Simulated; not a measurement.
# TiMo: one candidate structure

Where does TiMo go from the start given, tungsten carbide type (P-6m2, No. 187)?

Computed with an electronic-structure code (DFT PBE, scalar-relativistic, plane waves, PAW, unless a step's input says otherwise).

## Step 1: Starting point

It takes space group P-6m2 (No. 187, hexagonal). Conventional cell: a = 3.302 Å, b = 3.302 Å, c = 3.221 Å, α = 90.00°, β = 90.00°, γ = 120.00°. Around Ti (site symmetry -6m2) lie 6 Mo at 2.50 Å. Around Mo (site symmetry -6m2) lie 6 Ti at 2.50 Å.

As a file:

```
Ti Mo
1.0
     3.30243    0.00000    0.00000
    -1.65122    2.85999    0.00000
     0.00000    0.00000    3.22102
Ti Mo
1 1
Cartesian
  0.0000 0.0000 0.0000
  1.6512 0.9533 1.6105
```

This is candidate A: tungsten carbide type (P-6m2, No. 187).

## Step 2: Probe: one point at the start (candidate A)

input.yaml

```yaml
crystal:
  lattice:
    - [3.3024338996, 0.0, 0.0]
    - [-1.6512169498, 2.8599916514, 0.0]
    - [0.0, 0.0, 3.2210242636]
  atoms:
    - { symbol: Ti, position: [0.0, 0.0, 0.0] }
    - { symbol: Mo, position: [0.6666666667, 0.3333333333, 0.5] }
basis:
  ecutwfc: 420
kpoints:
  mp_grid: { grid: [6, 6, 6] }
hamiltonian:
  xc: pbe
scf:
  occupations: { method: gaussian, width: 0.1 }
  lower_state_search: "off"
output:
  forces: true
  stress: true
  eigenvalues: true
```

Run with:

```bash
dft run input.yaml --threads 1 --pin off --max-ram 2560MiB --backend cpu --events-out ev --progress --plain --runs-dir out
```

Log (excerpt; [...] marks lines left out):

```text
Warning: RAYON_NUM_THREADS=1 ignored (pool sized by the plan → 1); use --threads N
[...]
Pseudopotentials: kind: paw
Pseudopotential: Ti, paw, valence charge 12, recommended cutoff 420 eV (normal), Ti.paw
Pseudopotential: Mo, paw, valence charge 14, recommended cutoff 420 eV (normal), Mo.paw
Functional definition: PBE
[...]
Crystal: 2 atoms, lattice volume = 30.422 Å³
Basis set: ecut = 420 eV, 611 PW (Γ), exchange–correlation on 48×48×48 points (8 copies of the dense FFT grid, shifted against one another)
Bands: 17, of which v1, the nominal top of the filled ones, is band 13 counted from 1 (12 counted from 0)
Symmetry: 12 space group operations
Space group: P-6m2 (ITA 187), of the structure as read, at distance tolerance 3.1e-5 Å
k-points: 28 of 216 (time reversal used)
[...]
SCF iter   1: F=—  HF=-7454.469919 eV  |F-HF|=—  |Δ(HF+E_count)|=         —  Δρ=1.03e-2  dr2=4.45e-2  ethr=1.77e-3  ⟨swp⟩=4.9  Hψ=1983  notcnv=0
[...]
SCF iter   6: F=-7454.464488 eV  HF=-7454.464488 eV  |F-HF|=1.93e-9  |Δ(HF+E_count)|=   1.65e-7  Δρ=7.75e-6  dr2=8.74e-9  ethr=3.85e-10  ⟨swp⟩=5.2  Hψ=1963  notcnv=0
[...]
SCF converged after 6 iterations
Free energy (F): -7454.464488 eV
[...]
E sigma→0 (E₀):  -7454.460093 eV
Entropy (-TS):   -0.008789 eV (-4.394 meV/atom)
Fermi energy:    17.998528 eV
[...]
--- Forces (eV/Å), atoms counted from 1 ---
  atom   1  Ti     0.00000000     0.00000000     0.00000000
  atom   2  Mo     0.00000000    -0.00000000    -0.00000000
[...]
--- Stress (GPa, compression-positive) ---
       12.137233       0.000000      -0.000000
       -0.000000      12.137233       0.000000
       -0.000000       0.000000      45.087024
  P = ⅓ Tr σ = 23.1205 GPa (231.205 kbar)
--- Band table (eV; the first three rows and the last of 28) ---
  k-point 0: bands = ["-42.0115", "-37.9870", "-16.3296", "-16.2143", "-16.2143", "-14.1938", "-14.1938", "-13.9273", "12.0313", "13.7307", "17.1844", "17.1844", "17.7302", "17.7302", "19.4763", "19.4763", "21.1202"]
[...]
```

It took 1.6 s on 1 thread of Arm Neoverse V1, shared host; peak memory 0.29 GiB.

Read-out: pressure 23.1 GPa, largest force 0.00 eV/Å, gap on this mesh none (metal). With stress or forces this large, a rough relaxation on a coarse mesh goes ahead of the careful one.

## Step 3: A loose first relaxation (candidate A)

input.yaml: that of step 2 with these lines changed.

```diff
@@ -21 +21,6 @@
   eigenvalues: true
+relax:
+  adjacent_minimum: "off"
+  f_tol: 0.04
+  max_steps: 70
+  cell: { stress_tol: 0.4 }
```

Run with:

```bash
dft run input.yaml --threads 1 --pin off --max-ram 2560MiB --backend cpu --events-out ev --progress --plain --runs-dir out
```

Log:

```text
Warning: RAYON_NUM_THREADS=1 ignored (pool sized by the plan → 1); use --threads N
Engine: dft, aarch64-unknown-linux-gnu
[... 4 set-up lines as earlier in the session ...]
  parameter kappa = 0.804
  parameter beta = 0.06672455060314922
  exchange = pbe_x(kappa = kappa, mu = beta*pi^2/3)
  correlation = pbe_c(beta = beta)
Crystal: 2 atoms, lattice volume = 30.422 Å³
Basis set: ecut = 420 eV, 611 PW (Γ), exchange–correlation on 48×48×48 points (8 copies of the dense FFT grid, shifted against one another)
Bands: 17, of which v1, the nominal top of the filled ones, is band 13 counted from 1 (12 counted from 0)
[... 2 set-up lines as earlier in the session ...]
k-points: 28 of 216 (time reversal used)
Non-local potential: Ti, projectors of the file, l = 0: 3, l = 1: 2, l = 2: 3, l = 3: 1
Non-local potential: Mo, projectors of the file, l = 0: 3, l = 1: 2, l = 2: 2, l = 3: 1
PAW form: soft (Blöchl's): semilocal exchange-correlation on the pseudo side does not see the compensation charge
PAW one-centre angular grid: Ti, 590 points (default); XC on 64 Gauss nodes
PAW one-centre angular grid: Mo, 590 points (default); XC on 64 Gauss nodes
Initial density: superposition of atomic densities (neutral atoms: chi_scale 0, normalization atom), corrected by the library's trained network
Initial wavefunctions: pseudopotential atomic-orbital guess
Functional: x = pbe(κ = 0.804, μ = 0.2195149727645171), c = pbe(β = 0.06672455060314922)
SCF iter   1: F=—  HF=-7454.469919 eV  |F-HF|=—  |Δ(HF+E_count)|=         —  Δρ=1.03e-2  dr2=4.45e-2  ethr=1.77e-3  ⟨swp⟩=4.9  Hψ=1983  notcnv=0
preconditioner: auto → none  [metal: Δε(μ)=0.047 eV  Ē_g=4.304 eV  σ=0.100 eV  W_gap=0.25  n_scr=8 (ndim 8)  ℏωp=21.3 eV  f_vac=0.000  D(μ)=1.69/eV (n_scr^D=20)  sad-step TF]
SCF iter   2: F=—  HF=-7454.467541 eV  |F-HF|=—  |Δ(HF+E_count)|=   2.38e-3  Δρ=7.05e-3  dr2=2.31e-2  ethr=1.71e-4  ⟨swp⟩=1.0  Hψ=700  notcnv=0
SCF iter   3: F=—  HF=-7454.464575 eV  |F-HF|=—  |Δ(HF+E_count)|=   2.97e-3  Δρ=9.54e-4  dr2=3.02e-4  ethr=8.88e-5  ⟨swp⟩=2.0  Hψ=553  notcnv=0
SCF iter   4: F=—  HF=-7454.464496 eV  |F-HF|=—  |Δ(HF+E_count)|=   7.91e-5  Δρ=2.46e-4  dr2=1.12e-5  ethr=1.16e-6  ⟨swp⟩=2.0  Hψ=784  notcnv=0
SCF iter   5: F=—  HF=-7454.464488 eV  |F-HF|=—  |Δ(HF+E_count)|=   8.48e-6  Δρ=4.89e-5  dr2=4.49e-7  ethr=4.31e-8  ⟨swp⟩=2.0  Hψ=697  notcnv=0  defer=1
SCF iter   6: F=-7454.464488 eV  HF=-7454.464488 eV  |F-HF|=1.95e-9  |Δ(HF+E_count)|=   1.65e-7  Δρ=7.75e-6  dr2=8.73e-9  ethr=3.85e-10  ⟨swp⟩=5.2  Hψ=1960  notcnv=0
SCF 1 converged in 6 iterations: F = -7454.464488 eV  dr2 = 8.73e-9
relax step   1: F+E_penalty+E_count = -7454.46448786 eV  Δ(F+E_penalty+E_count) = +0.000e0 eV  max|allowed force component| = 3.886e-16 eV/Å  Δτ_max = 0.0000 Å  P = +23.120 GPa  Ω = 30.422 Å³  (6 SCF iters, dr2 threshold 1.00e-7 eV, accepted)
Crystal: 2 atoms, lattice volume = 32.332 Å³
Basis set: ecut = 420 eV, 635 PW (Γ), exchange–correlation on 48×48×48 points (8 copies of the dense FFT grid, shifted against one another)
Initial density: handed on by an earlier stage of this run
Initial wavefunctions: those handed on with the density
iter 1 solved again at ethr=3.08e-4 eV; its pass at ethr=3.10e-3 eV (dr2=8.01e-2 eV) is discarded
SCF iter   1: F=—  HF=-7454.812647 eV  |F-HF|=—  |Δ(HF+E_count)|=         —  Δρ=1.24e-2  dr2=8.06e-2  ethr=3.08e-4  ⟨swp⟩=1.0  Hψ=3112  notcnv=0
preconditioner: auto → none  [metal: Δε(μ)=0.013 eV  Ē_g=4.025 eV  σ=0.100 eV  W_gap=0.07  n_scr=8 (ndim 8)  ℏωp=20.7 eV  f_vac=0.000  D(μ)=0.99/eV (n_scr^D=8)]
SCF iter   2: F=—  HF=-7454.805015 eV  |F-HF|=—  |Δ(HF+E_count)|=   7.63e-3  Δρ=4.22e-3  dr2=9.08e-3  ethr=3.08e-4  ⟨swp⟩=2.0  Hψ=616  notcnv=0
SCF iter   3: F=—  HF=-7454.804286 eV  |F-HF|=—  |Δ(HF+E_count)|=   7.30e-4  Δρ=4.31e-4  dr2=4.56e-5  ethr=3.49e-5  ⟨swp⟩=1.9  Hψ=533  notcnv=0
SCF iter   4: F=—  HF=-7454.804286 eV  |F-HF|=—  |Δ(HF+E_count)|=   7.09e-7  Δρ=1.19e-4  dr2=3.53e-6  ethr=1.76e-7  ⟨swp⟩=2.0  Hψ=615  notcnv=0
iter 5 did not close the SCF: its close was put off for the readings that it lacked (scf_convergence_deferred on its scf_iter line)
SCF iter   5: F=-7454.804286 eV  HF=-7454.804286 eV  |F-HF|=5.16e-9  |Δ(HF+E_count)|=   7.44e-7  Δρ=2.10e-5  dr2=4.34e-8  ethr=1.36e-8  ⟨swp⟩=2.0  Hψ=785  notcnv=0
SCF iter   6: F=-7454.804286 eV  HF=-7454.804286 eV  |F-HF|=2.94e-9  |Δ(HF+E_count)|=   1.25e-8  Δρ=4.11e-6  dr2=4.63e-9  ethr=1.67e-10  ⟨swp⟩=1.9  Hψ=1610  notcnv=0
the search or the solves at the SCF's close seem to have found levels that the self-consistency loop had missed (the run counts 2). By its estimate they hold under 1e-12 electrons; where the run keeps them, the occupations were computed again with them
SCF 2 converged in 6 iterations: F = -7454.804286 eV  dr2 = 4.63e-9
relax step   2: F+E_penalty+E_count = -7454.80428556 eV  Δ(F+E_penalty+E_count) = -3.398e-1 eV  max|allowed force component| = 6.846e-16 eV/Å  Δτ_max = 0.0000 Å  P = +9.061 GPa  Ω = 32.332 Å³  energy of the carried Pulay correction = -4.795e-4 eV  (6 SCF iters, dr2 threshold 2.00e-7 eV, accepted)
Crystal: 2 atoms, lattice volume = 32.966 Å³
Basis set: ecut = 420 eV, 647 PW (Γ), exchange–correlation on 48×48×48 points (8 copies of the dense FFT grid, shifted against one another)
iter 1 solved again at ethr=5.54e-5 eV; its pass at ethr=3.10e-3 eV (dr2=1.44e-2 eV) is discarded
SCF iter   1: F=—  HF=-7454.984006 eV  |F-HF|=—  |Δ(HF+E_count)|=         —  Δρ=6.30e-3  dr2=1.45e-2  ethr=5.54e-5  ⟨swp⟩=1.0  Hψ=3202  notcnv=0
preconditioner: auto → none  [metal: Δε(μ)=0.025 eV  Ē_g=3.881 eV  σ=0.100 eV  W_gap=0.14  n_scr=8 (ndim 8)  ℏωp=20.5 eV  f_vac=0.000  D(μ)=1.44/eV (n_scr^D=8)]
SCF iter   2: F=—  HF=-7454.982992 eV  |F-HF|=—  |Δ(HF+E_count)|=   1.01e-3  Δρ=2.44e-3  dr2=1.64e-3  ethr=5.54e-5  ⟨swp⟩=1.6  Hψ=501  notcnv=0
SCF iter   3: F=—  HF=-7454.983066 eV  |F-HF|=—  |Δ(HF+E_count)|=   7.43e-5  Δρ=4.04e-4  dr2=2.46e-5  ethr=6.32e-6  ⟨swp⟩=1.9  Hψ=527  notcnv=0
SCF iter   4: F=—  HF=-7454.983125 eV  |F-HF|=—  |Δ(HF+E_count)|=   5.82e-5  Δρ=1.23e-4  dr2=3.58e-6  ethr=9.45e-8  ⟨swp⟩=2.2  Hψ=680  notcnv=0
iter 5 did not close the SCF: its close was put off for the readings that it lacked (scf_convergence_deferred on its scf_iter line)
SCF iter   5: F=-7454.983125 eV  HF=-7454.983125 eV  |F-HF|=3.18e-9  |Δ(HF+E_count)|=   1.04e-7  Δρ=1.39e-5  dr2=1.81e-8  ethr=1.38e-8  ⟨swp⟩=2.3  Hψ=683  notcnv=0
SCF iter   6: F=-7454.983125 eV  HF=-7454.983125 eV  |F-HF|=1.36e-9  |Δ(HF+E_count)|=   6.84e-9  Δρ=2.73e-6  dr2=1.78e-9  ethr=6.95e-11  ⟨swp⟩=1.9  Hψ=1566  notcnv=0
the search or the solves at the SCF's close seem to have found levels that the self-consistency loop had missed (the run counts 1). By its estimate they hold under 1e-12 electrons; where the run keeps them, the occupations were computed again with them
SCF 3 converged in 6 iterations: F = -7454.983125 eV  dr2 = 1.78e-9
relax step   3: F+E_penalty+E_count = -7454.98312453 eV  Δ(F+E_penalty+E_count) = -1.788e-1 eV  max|allowed force component| = 1.480e-16 eV/Å  Δτ_max = 0.0000 Å  P = +4.090 GPa  Ω = 32.966 Å³  energy of the carried Pulay correction = -6.230e-4 eV  (6 SCF iters, dr2 threshold 2.00e-7 eV, accepted)
[... from here on, the SCF cycles and remarks between the steps are left out ...]
relax step   4: F+E_penalty+E_count = -7455.10369167 eV  Δ(F+E_penalty+E_count) = -1.206e-1 eV  max|allowed force component| = 6.661e-16 eV/Å  Δτ_max = 0.0000 Å  P = +1.762 GPa  Ω = 33.130 Å³  energy of the carried Pulay correction = -6.497e-4 eV  (6 SCF iters, dr2 threshold 2.00e-7 eV, accepted)
relax step   5: F+E_penalty+E_count = -7455.16553196 eV  Δ(F+E_penalty+E_count) = -6.184e-2 eV  max|allowed force component| = 1.850e-16 eV/Å  Δτ_max = 0.0000 Å  P = +3.465 GPa  Ω = 32.425 Å³  energy of the carried Pulay correction = -4.618e-4 eV  (6 SCF iters, dr2 threshold 2.00e-7 eV, accepted)
relax step   6: F+E_penalty+E_count = -7455.17798273 eV  Δ(F+E_penalty+E_count) = -1.245e-2 eV  max|allowed force component| = 7.401e-16 eV/Å  Δτ_max = 0.0000 Å  P = -1.069 GPa  Ω = 33.035 Å³  energy of the carried Pulay correction = -6.032e-4 eV  (6 SCF iters, dr2 threshold 2.00e-7 eV, accepted)
relax step   7: F+E_penalty+E_count = -7455.17872715 eV  Δ(F+E_penalty+E_count) = -7.444e-4 eV  max|allowed force component| = 4.626e-16 eV/Å  Δτ_max = 0.0000 Å  P = +0.031 GPa  Ω = 32.861 Å³  energy of the carried Pulay correction = -5.621e-4 eV  (6 SCF iters, dr2 threshold 2.00e-7 eV, accepted)
relax step   8: F+E_penalty+E_count = -7455.21279302 eV  Δ(F+E_penalty+E_count) = -3.407e-2 eV  max|allowed force component| = 4.626e-16 eV/Å  Δτ_max = 0.0000 Å  P = +1.614 GPa  Ω = 32.861 Å³  stress off target by 4.40e0 GPa  SCF on the basis re-selected at this cell (its energy is not comparable with the rows above)  (6 SCF iters)
relax step   9: F+E_penalty+E_count = -7455.21438647 eV  Δ(F+E_penalty+E_count) = -1.593e-3 eV  max|allowed force component| = 6.846e-16 eV/Å  Δτ_max = 0.0000 Å  P = +3.700 GPa  Ω = 32.331 Å³  energy of the carried Pulay correction = +1.064e-4 eV  (6 SCF iters, dr2 threshold 2.00e-7 eV, accepted)
relax step  10: F+E_penalty+E_count = -7455.22235682 eV  Δ(F+E_penalty+E_count) = -7.970e-3 eV  max|allowed force component| = 6.106e-16 eV/Å  Δτ_max = 0.0000 Å  P = +0.448 GPa  Ω = 32.970 Å³  energy of the carried Pulay correction = -1.825e-5 eV  (6 SCF iters, dr2 threshold 2.00e-7 eV, accepted)
relax step  11: F+E_penalty+E_count = -7455.22247700 eV  Δ(F+E_penalty+E_count) = -1.202e-4 eV  max|allowed force component| = 2.776e-16 eV/Å  Δτ_max = 0.0000 Å  P = +0.025 GPa  Ω = 33.054 Å³  energy of the carried Pulay correction = -3.656e-5 eV  (6 SCF iters, dr2 threshold 2.00e-7 eV, accepted)
iter 1 solved again at ethr=2.90e-8 eV; its pass at ethr=3.10e-3 eV (dr2=7.55e-6 eV) is discarded
SCF iter   1: F=—  HF=-7455.222467 eV  |F-HF|=—  |Δ(HF+E_count)|=         —  Δρ=1.23e-4  dr2=1.51e-7  ethr=2.90e-8  ⟨swp⟩=3.0  Hψ=3412  notcnv=0
preconditioner: auto → none  [insulator: Δε(μ)=0.103 eV  Ē_g=3.669 eV  σ=0.100 eV  W_gap=0.53  n_scr=8 (ndim 8)  ℏωp=20.4 eV  f_vac=0.000  D(μ)=1.70/eV (n_scr^D=20)  ε∞_Penn≈32.0]
SCF iter   2: F=—  HF=-7455.222496 eV  |F-HF|=—  |Δ(HF+E_count)|=   2.94e-5  Δρ=6.12e-5  dr2=3.40e-8  ethr=5.80e-10  ⟨swp⟩=1.8  Hψ=671  notcnv=0
iter 3 did not close the SCF: its close was put off for the readings that it lacked (scf_convergence_deferred on its scf_iter line)
SCF iter   3: F=-7455.222499 eV  HF=-7455.222498 eV  |F-HF|=6.26e-9  |Δ(HF+E_count)|=   2.56e-6  Δρ=3.12e-6  dr2=1.83e-10  ethr=1.31e-10  ⟨swp⟩=1.7  Hψ=659  notcnv=0
iter 4 did not close the SCF: its close was put off for the readings that it lacked (scf_convergence_deferred on its scf_iter line)
SCF iter   4: F=-7455.222499 eV  HF=-7455.222499 eV  |F-HF|=9.09e-13  |Δ(HF+E_count)|=   6.30e-9  Δρ=2.11e-7  dr2=1.09e-11  ethr=1.00e-12  ⟨swp⟩=2.4  Hψ=785  notcnv=0
iter 5 did not close the SCF: its close was put off for the readings that it lacked (scf_convergence_deferred on its scf_iter line)
SCF iter   5: F=-7455.222499 eV  HF=-7455.222499 eV  |F-HF|=1.82e-12  |Δ(HF+E_count)|=  6.37e-12  Δρ=7.77e-8  dr2=2.69e-12  ethr=1.00e-12  ⟨swp⟩=1.0  Hψ=476  notcnv=0
iter 6 did not close the SCF: its close was put off for the readings that it lacked (scf_convergence_deferred on its scf_iter line)
SCF iter   6: F=-7455.222499 eV  HF=-7455.222499 eV  |F-HF|=1.82e-12  |Δ(HF+E_count)|=  1.82e-12  Δρ=2.18e-8  dr2=1.37e-13  ethr=1.00e-12  ⟨swp⟩=1.0  Hψ=476  notcnv=0
SCF iter   7: F=-7455.222499 eV  HF=-7455.222499 eV  |F-HF|=0.00e0  |Δ(HF+E_count)|=  1.82e-12  Δρ=5.27e-9  dr2=1.20e-14  ethr=1.00e-12  ⟨swp⟩=1.0  Hψ=1064  notcnv=0
SCF 12 converged in 7 iterations: F = -7455.222499 eV  dr2 = 1.20e-14
relax step  12: F+E_penalty+E_count = -7455.22249851 eV  Δ(F+E_penalty+E_count) = -2.151e-5 eV  max|allowed force component| = 2.776e-16 eV/Å  Δτ_max = 0.0000 Å  P = +0.023 GPa  Ω = 33.054 Å³  stress off target by 6.72e-2 GPa  SCF on the basis re-selected at this cell (its energy is not comparable with the rows above)  (7 SCF iters)
basis re-selected at this cell: Δ(F+E_penalty+E_count) = -2.151e-5 eV, ΔP = -0.002 GPa vs the last step (what re-selecting the basis moved, of the pressure what is left beyond the Pulay correction that the steps carried, after the strain that the cell walked since its last selection, with what the two solves' SCF thresholds leave and, on support functions, any second-order correction that the steps lacked; it is no measure of the basis error at this ecutwfc). This SCF's stress stands 6.72e-2 GPa from its target on what of the cell is left free (relax.cell.stress_tol is 4.00e-1 GPa) and its largest allowed force component is 2.78e-16 eV/Å (relax.f_tol is 4.00e-2 eV/Å): within both
SCF converged after 7 iterations
Free energy (F): -7455.222499 eV
Harris-Foulkes:  -7455.222499 eV  (|F-HF|=0.00e0)
Internal energy: -7455.214012 eV  (E = F + TS)
E sigma→0 (E₀):  -7455.218255 eV
Entropy (-TS):   -0.008487 eV (-4.243 meV/atom)
Fermi energy:    16.570580 eV
--- Per-component energies (eV) ---
  E_band       = -223.160397
  E_kinetic    = 715.242368
  E_local      = -1654.029856  (includes V_loc(G=0)·N_el)
  E_nonlocal   = 152.350151
  E_hartree    = 615.065830
  E_xc         = -280.989897
  E_vxc        = -351.006634  (∫ρ·V_xc dr)
  E_paw        = -4249.528979  (= ΣΔE_a)
  E_vpaw       = -315.848249  (= ΣTr[D̂ρ^β])
  E_aug_tail   = 0.000164  (compensation charges beyond the density's cutoff)
  E_ewald      = -2753.323792
  E_smearing   = -0.008487  (= −TS)
  E_closure    = 0.000000  (closes the sum)
  Σ components = -7455.222499   (vs F -7455.222499, Δ=0.00e0)
--- Forces (eV/Å), atoms counted from 1 ---
  atom   1  Ti     0.00000000    -0.00000000    -0.00000000
  atom   2  Mo     0.00000000     0.00000000     0.00000000
  max |Σ_I F_I| component: 1.85e-16 eV/Å
--- Stress (GPa, compression-positive) ---
        0.000852      -0.000000       0.000000
       -0.000000       0.000852      -0.000000
        0.000000      -0.000000       0.067202
  P = ⅓ Tr σ = 0.0230 GPa (0.230 kbar)
--- Band table (eV; the first three rows and the last of 28) ---
  k-point 0: bands = ["-43.6594", "-39.8492", "-17.9671", "-17.5615", "-17.5615", "-15.9706", "-15.9706", "-15.8771", "10.3716", "12.9170", "16.2303", "16.2303", "16.9460", "16.9460", "17.8363", "17.8363", "18.6662"]
  k-point 1: bands = ["-43.6578", "-39.8518", "-17.9188", "-17.5572", "-17.5572", "-15.9754", "-15.9754", "-15.9396", "10.7082", "13.0514", "15.8858", "15.8858", "17.0442", "17.0442", "18.0108", "18.0108", "18.4549"]
  k-point 2: bands = ["-43.6546", "-39.8571", "-17.8123", "-17.5485", "-17.5485", "-16.0743", "-15.9852", "-15.9852", "11.6015", "13.2558", "15.6410", "15.6410", "16.4862", "16.4862", "17.6005", "18.1946", "19.0155"]
  k-point 27: bands = ["-43.5901", "-39.8096", "-17.9958", "-17.8675", "-17.8321", "-16.2082", "-16.0393", "-15.9545", "14.4743", "14.6922", "15.0389", "15.4187", "15.7529", "16.6693", "18.1500", "18.3554", "19.3988"]
--- Relaxed structure (10 steps of the walk, 10 accepted, 2 SCFs on fresh bases) ---
  F+E_penalty+E_count = -7455.22249851 eV   max|allowed force component| = 2.776e-16 eV/Å   (the final SCF, on the basis selected at the relaxed cell)
  cell:  # Å, volume = 33.0544 Å³
    - [3.075596719990033, -1.9559070881481941e-32, -6.791344056070118e-34]
    - [-1.5377983599950165, 2.6635448913074637, 9.7377883225788e-18]
    - [-6.623927882281587e-34, 1.0967043363788823e-17, 4.034963656887676]
  atoms:
    - { symbol: Ti, position: [-2.7755575615628926e-17, -1.443329334709475e-32, -2.013013133548037e-33] }
    - { symbol: Mo, position: [0.6666666666666666, 0.33333333333333326, 0.5] }
```

Run time: 24 s. Hardware: 1 thread of Arm Neoverse V1, shared host; peak memory 0.31 GiB.

Relaxation path:

```csv
step,energy from step 1 (eV/cell),largest force component (eV/Å),pressure (GPa),volume (Å³)
1,0.0000,0.0000,23.12,30.42
2,-0.3398,0.0000,9.06,32.33
3,-0.5186,0.0000,4.09,32.97
4,-0.6392,0.0000,1.76,33.13
5,-0.7010,0.0000,3.47,32.42
6,-0.7135,0.0000,-1.07,33.03
7,-0.7142,0.0000,0.03,32.86
8,-0.7483,0.0000,1.61,32.86
9,-0.7499,0.0000,3.70,32.33
10,-0.7579,0.0000,0.45,32.97
11,-0.7580,0.0000,0.03,33.05
12,-0.7580,0.0000,0.02,33.05
```

Step 1 is the start. Steps 8, 12 each repeat the geometry before them on a plane-wave basis chosen anew, so the energy can jump there without any move.

|  | before | after | change |
| --- | --- | --- | --- |
| a (Å) | 3.302 | 3.076 | -6.9 % |
| b (Å) | 3.302 | 3.076 | -6.9 % |
| c (Å) | 3.221 | 4.035 | +25.3 % |
| volume (Å³/atom) | 15.21 | 16.53 | +8.7 % |
| shortest distance (Å) | 2.496 | 2.688 | +7.7 % |
| space group (0.01 Å) | P-6m2 | P-6m2 | same |

Forces and stress were held to the start's 12 operations: a distortion of lower symmetry was not tested.

(Part 1 of 2 ends here.)
